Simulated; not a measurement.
**AlP: convergence with scf exx energy threshold**

AlP:

```
CELL_PARAMETERS angstrom
0.00000 2.72550 2.72550
2.72550 0.00000 2.72550
2.72550 2.72550 0.00000
ATOMIC_POSITIONS crystal
P 0.75000 0.75000 0.75000
Al 0.00000 0.00000 0.00000
```

```yaml
Program: an electronic-structure code
Task: convergence study
Functional: HSE06
Potentials_or_basis: JTH PAW
Cutoff: "840 eV (not typed: the program's choice for these potentials)"
k_mesh: 4 × 4 × 4
Occupations: cold, width 0.05 eV
Spin: no spin polarisation
```

These are the settings of the first run; the series varies scf exx energy threshold, with any setting tied to it.

Hardware: 2 threads of Intel(R) Xeon(R) Processor @ 2.50GHz (Skylake/Cascade Lake) (shared host).

```csv
scf exx energy threshold,"energy less the tightest run, at zero smearing (meV/atom)",SCF cycles,CPU time (s),peak memory (GiB)
0.01,0.00,11,46,0.55
0.001,0.00,11,46,0.55
0.0001,0.00,11,47,0.55
1e-05,0.00,11,47,0.55
1e-06,0.00,11,47,0.55
1e-07,0.00,12,46,0.55
```

Against the tightest run, the energy stays within 1 meV/atom from 0.01 on. The tightest run that finished is the yardstick and may itself not be fully converged.

Caveat, for the tightest run too: the k mesh is coarse (spacing up to 0.50 Å⁻¹), so the values aren't converged, least of all with exact exchange.
